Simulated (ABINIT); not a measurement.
# FeP2 (Pnnm) in ABINIT: band structure with LDA

Aim: the band structure of FeP2 with LDA.

Program: ABINIT 10.8.3 (patched build). These are calculated values, not measurements. Logs are shortened: lines on timing, memory, paths and dates and some standing lists are left out, and cuts for length are marked. The log counts tension as positive stress, the text compression.

## (1) The crystal as given

It takes space group Pnnm (No. 58, orthorhombic). Conventional cell: a = 4.918 Å, b = 5.627 Å, c = 2.715 Å, α = 90.00°, β = 90.00°, γ = 90.00°. Around Fe (site symmetry 2/m) lie 6 P at 2.24 Å. Around P (site symmetry m) lie 1 P at 2.23 Å and 3 Fe at 2.24 Å.

The cell comes from a database or a generator and needn't be the stable form of this composition.

## (2) Band structure, LDA, collinear spin, ferromagnetic start

File run.abi:

```
# Datasets: ground state, then fixed potential
ndtset 2

# Pseudopotentials
pp_dirpath "./"
pseudos "Fe.LDA_PW-JTH.xml, P.LDA_PW-JTH.xml"

# Structure
acell 9.2940958693 10.6335460297 5.1312967075
rprim
     1.0000000000     0.0000000000     0.0000000000
     0.0000000000     1.0000000000     0.0000000000
     0.0000000000     0.0000000000     1.0000000000
ntypat 2
znucl 26 15
natom 6
typat 1 1 2 2 2 2
xcart
     0.0000000000     0.0000000000     0.0000000000
     2.4591118650     2.8135151150     1.3576826400
     4.0772097346     3.5484032936     0.0000000000
     0.8410139954     2.0786269364     0.0000000000
     3.3001258604     0.7348881786     1.3576826400
     1.6180978696     4.8921420514     1.3576826400 Angstrom
chkprim 0
chksymtnons 0
tolsym 1.0e-6

# Plane-wave basis
ecut 26.0
pawecutdg 48.0

# Exchange and correlation
ixc 7

# Bands and occupations
occopt 3
tsmear 0.05 eV

# Spin
nsppol 2
spinat
     0.0000000000     0.0000000000     3.0000000000
     0.0000000000     0.0000000000     3.0000000000
     0.0000000000     0.0000000000     0.0000000000
     0.0000000000     0.0000000000     0.0000000000
     0.0000000000     0.0000000000     0.0000000000
     0.0000000000     0.0000000000     0.0000000000

# SCF cycle
nstep 100

# Output
iomode 3
prtwf 0
prteig 0
prtebands 0
enunit 1
prtden1 1

# Dataset 1
kptopt1 1
ngkpt1 4 3 6
nshiftk1 1
shiftk1 0.0 0.0 0.0
nband1 33
tolvrs1 1.0e-9

# Dataset 2: bands along G-X-S-Y-G-Z-U-R-T-Z
iscf2 -2
getden2 1
nband2 39
nbdbuf2 4
tolwfr2 1.0e-11
kptopt2 -9
ndivsm2 5
prteig2 1
kptbounds2
     0.0000000000     0.0000000000     0.0000000000
     0.0000000000     0.0000000000     0.5000000000
     0.5000000000     0.0000000000     0.5000000000
     0.5000000000     0.0000000000     0.0000000000
     0.0000000000     0.0000000000     0.0000000000
     0.0000000000     0.5000000000     0.0000000000
     0.0000000000     0.5000000000     0.5000000000
     0.5000000000     0.5000000000     0.5000000000
     0.5000000000     0.5000000000     0.0000000000
     0.0000000000     0.5000000000     0.0000000000
```

Potentials or basis: JTH PAW LDA v2.0.

Command:

```console
$ mpirun --bind-to none -np 4 abinit run.abi > log 2>&1
```

run.abo:

```text
.Version 10.8.3 of ABINIT
 DATASET    1 : space group Pn n m (# 58); Bravais oP (primitive ortho.)
================================================================================
 Values of the parameters that define the memory need for DATASET  1.
     intxc =       0    ionmov =       0      iscf =      17    lmnmax =      18
     lnmax =       6     mgfft =      50  mpssoang =       3    mqgrid =    3317
     natom =       6  nloc_mem =       2    nspden =       2   nspinor =       1
    nsppol =       2      nsym =       8    n1xccc =       1    ntypat =       2
    occopt =       3   xclevel =       1
       mpw =        3236          nfft =       54000          nkpt =          24
Pmy_natom=         2
 PAW method is used; the additional fine FFT grid is defined by:
   mgfftf=        72    nfftf =    155520
================================================================================
================================================================================

 DATASET    2 : space group Pn n m (# 58); Bravais oP (primitive ortho.)
================================================================================
 Values of the parameters that define the memory need for DATASET  2.
     intxc =       0    ionmov =       0      iscf =      -2    lmnmax =      18
     lnmax =       6     mgfft =      50  mpssoang =       3    mqgrid =    3317
     natom =       6  nloc_mem =       2    nspden =       2   nspinor =       1
    nsppol =       2      nsym =       8    n1xccc =       1    ntypat =       2
    occopt =       3   xclevel =       1
       mpw =        3248          nfft =       54000          nkpt =          70
Pmy_natom=         2
 PAW method is used; the additional fine FFT grid is defined by:
   mgfftf=        72    nfftf =    155520
================================================================================
================================================================================

--------------------------------------------------------------------------------
------------- Echo of variables that govern the present computation ------------
--------------------------------------------------------------------------------
 -outvars: echo values of preprocessed input variables --------
            acell      9.2940958693E+00  1.0633546030E+01  5.1312967075E+00 Bohr
              amu      5.58470000E+01  3.09737620E+01
          chkprim           0
      chksymtnons           0
             ecut      2.60000000E+01 Hartree
           enunit           1
           getden1          0
           getden2          1
             iscf1         17
             iscf2         -2
[... 2674 lines left out ...]
   7.87635    7.87635    8.93271    8.93271    9.16498    9.16498   10.10164   10.10164
  10.32839   10.32839   13.25357   13.25357   14.05436   14.05436   14.10528   14.10528
  17.60390   17.60390   19.01269   19.01269   19.79178   19.79178   21.83008
 Eigenvalues (   eV  ) for nkpt=  70  k points, SPIN DOWN:
 kpt#   1, nband= 39, wtk=  1.00000, kpt=  0.0000  0.0000  0.0000 (reduced coord)
 -75.23020  -75.23004  -41.85935  -41.85813  -41.84935  -41.84908  -41.41493  -41.41299
  -4.26057   -1.49555    0.14109    0.79603    3.84891    4.96196    6.21740    6.23417
   7.19263    7.33364    8.47054    8.92964    9.11869    9.18621    9.84024   10.12053
  10.33628   10.50505   12.79896   12.99531   15.08880   15.23299   15.97113   16.06558
  16.39904   17.51635   17.88531   18.28664   20.10609   20.87812   21.66403
 kpt#   2, nband= 39, wtk=  1.00000, kpt=  0.0000  0.0000  0.0500 (reduced coord)
 -75.22993  -75.22978  -41.85900  -41.85779  -41.85220  -41.85194  -41.41465  -41.41273
  -4.21400   -1.45457    0.17950    0.82983    3.89839    5.00234    6.21448    6.27858
   7.20294    7.35297    8.43712    8.92276    9.11490    9.17634    9.83881   10.10736
  10.28436   10.48064   12.63647   12.81342   14.68040   15.19156   16.00663   16.18327
  16.46947   17.17926   17.49634   18.72814   20.15363   21.31770   21.62184
 kpt#   3, nband= 39, wtk=  1.00000, kpt=  0.0000  0.0000  0.1000 (reduced coord)
 -75.22916  -75.22901  -41.86049  -41.86024  -41.85799  -41.85682  -41.41382  -41.41197
  -4.07472   -1.33263    0.29412    0.93032    4.04538    5.12285    6.20292    6.40871
   7.23026    7.40922    8.30087    8.89150    9.10725    9.14731    9.83272   10.06031
  10.13549   10.40981   11.92905   12.79732   13.84735   14.98187   16.03211   16.28852
[... 389 lines left out ...]
  10.35314   10.35314   12.98938   12.98938   14.29450   14.29450   14.75874   14.75874
  17.27661   17.27661   18.71001   18.71001   18.97697   18.97697   21.92818
 kpt#  69, nband= 39, wtk=  1.00000, kpt=  0.0833  0.5000  0.0000 (reduced coord)
 -75.23012  -75.23012  -41.85874  -41.85874  -41.84921  -41.84921  -41.41397  -41.41397
  -3.24573   -3.24573    0.81623    0.81623    4.07400    4.07400    6.45981    6.45981
   7.86118    7.86118    8.93392    8.93392    9.15412    9.15412   10.04946   10.04946
  10.33525   10.33525   13.15288   13.15288   14.15318   14.15318   14.27682   14.27682
  17.51761   17.51761   18.97830   18.97830   19.47077   19.47077   21.90959
 kpt#  70, nband= 39, wtk=  1.00000, kpt=  0.0000  0.5000  0.0000 (reduced coord)
 -75.23012  -75.23012  -41.85873  -41.85873  -41.84921  -41.84921  -41.41397  -41.41397
  -3.27824   -3.27824    0.96939    0.96939    3.93062    3.93062    6.40926    6.40926
   7.87635    7.87635    8.93271    8.93271    9.16498    9.16498   10.10164   10.10164
  10.32839   10.32839   13.25357   13.25357   14.05436   14.05436   14.10528   14.10528
  17.60390   17.60390   19.01269   19.01269   19.79178   19.79178   21.83008

== END DATASET(S) ==============================================================
================================================================================

 -outvars: echo values of variables after computation  --------
            acell      9.2940958693E+00  1.0633546030E+01  5.1312967075E+00 Bohr
           etotal1    -2.7612131794E+02
            fcart1    -0.0000000000E+00 -1.4456028966E-19 -0.0000000000E+00
                      -0.0000000000E+00 -1.4456028966E-19 -0.0000000000E+00
                      -3.4780356362E-03  5.3269432177E-03 -0.0000000000E+00
                       3.4780356362E-03 -5.3269432177E-03 -0.0000000000E+00
                       3.4780356362E-03  5.3269432177E-03 -0.0000000000E+00
                      -3.4780356362E-03 -5.3269432177E-03 -0.0000000000E+00
           strten1     2.1047502904E-04  3.0503713144E-04  2.3123220452E-04
                       0.0000000000E+00  0.0000000000E+00  0.0000000000E+00
           xangst      8.3882853834E-10  9.5303178134E-10  4.6288462391E-10
                       2.4591118642E+00  2.8135151140E+00  1.3576826395E+00
                       4.0772097329E+00  3.5484032917E+00  4.6288462391E-10
                       8.4101399540E-01  2.0786269364E+00  4.6288462391E-10
                       3.3001258587E+00  7.3488817860E-01  1.3576826395E+00
                       1.6180978696E+00  4.8921420495E+00  1.3576826395E+00
             xred      1.7055518109E-10  1.6936674285E-10  1.7046863920E-10
                       5.0000000017E-01  5.0000000017E-01  5.0000000017E-01
                       8.2900046023E-01  6.3059965009E-01  1.7046863920E-10
                       1.7099954011E-01  3.6940035025E-01  1.7046863920E-10
                       6.7099954011E-01  1.3059965009E-01  5.0000000017E-01
                       3.2900046023E-01  8.6940035025E-01  5.0000000017E-01
 Calculation completed.
```

Wall time 84 s (4 MPI ranks of AMD EPYC 9R45 (Zen 5), shared host); peak memory 0.72 GiB.

What came out:

- Free energy: -7513.6438 eV
- Pressure: -7.3 GPa
- Largest force: 0.327 eV/Å
- Band gap on the k mesh: 0.38 eV, indirect (least direct gap 0.70 eV)
- Band gap along the path: 0.35 eV, indirect (least direct gap 0.83 eV)
- Net moment: 0.00 μB per cell
- Valence electrons inside the program's atomic spheres: Fe 14.75; P 1.59

Forces on the atoms (eV/Å):
```
Fe   0.000  0.000  0.000
Fe   0.000  0.000  0.000
P   -0.179  0.274  0.000
P    0.179 -0.274  0.000
P    0.179  0.274  0.000
P   -0.179 -0.274  0.000
```

Stress tensor (GPa, compression positive):
```
-6.19  0.00  0.00
 0.00 -8.97  0.00
 0.00  0.00 -6.80
```

Levels at the corners of the path, in eV from the valence-band top:
Spin up:
```csv
point,band 24,band 25,band 26,band 27,band 28,band 29
Γ,-0.38,-0.17,0.00,2.29,2.49,4.58
X,-1.07,-0.57,-0.57,0.67,0.67,2.34
S,-1.22,-0.62,-0.62,1.13,1.13,2.31
Y,-0.82,-0.13,-0.13,3.74,3.74,4.29
Γ,-0.38,-0.17,0.00,2.29,2.49,4.58
Z,-0.40,-0.18,-0.18,2.75,2.75,3.55
U,-1.25,-0.24,-0.24,0.71,0.71,1.50
R,-0.92,-0.09,-0.09,0.88,0.88,2.53
T,-0.89,-0.09,-0.09,1.99,1.99,5.03
Z,-0.40,-0.18,-0.18,2.75,2.75,3.55
```
Spin down:
| point | band 22 | band 23 | band 24 | band 25 | band 26 | band 27 | band 28 | band 29 | band 30 | band 31 |
| --- | --- | --- | --- | --- | --- | --- | --- | --- | --- | --- |
| Γ | -1.32 | -0.66 | -0.38 | -0.17 | 0.00 | 2.29 | 2.49 | 4.58 | 4.73 | 5.47 |
| X | -2.31 | -1.07 | -1.07 | -0.57 | -0.57 | 0.67 | 0.67 | 2.34 | 2.34 | 2.94 |
| S | -2.49 | -1.22 | -1.22 | -0.62 | -0.62 | 1.13 | 1.13 | 2.31 | 2.31 | 4.90 |
| Y | -1.22 | -0.82 | -0.82 | -0.13 | -0.13 | 3.74 | 3.74 | 4.29 | 4.29 | 4.37 |
| Γ | -1.32 | -0.66 | -0.38 | -0.17 | 0.00 | 2.29 | 2.49 | 4.58 | 4.73 | 5.47 |
| Z | -1.34 | -0.40 | -0.40 | -0.18 | -0.18 | 2.75 | 2.75 | 3.55 | 3.55 | 3.60 |
| U | -1.72 | -1.25 | -1.25 | -0.24 | -0.24 | 0.71 | 0.71 | 1.50 | 1.50 | 2.91 |
| R | -1.44 | -0.92 | -0.92 | -0.09 | -0.09 | 0.88 | 0.88 | 2.53 | 2.53 | 4.54 |
| T | -1.45 | -0.89 | -0.89 | -0.09 | -0.09 | 1.99 | 1.99 | 5.03 | 5.03 | 5.13 |
| Z | -1.34 | -0.40 | -0.40 | -0.18 | -0.18 | 2.75 | 2.75 | 3.55 | 3.55 | 3.60 |

Caveat: the starting moments collapsed, and a magnetic state may lie lower. Expect the measured gap to be larger: semilocal functionals such as LDA lack the derivative discontinuity.
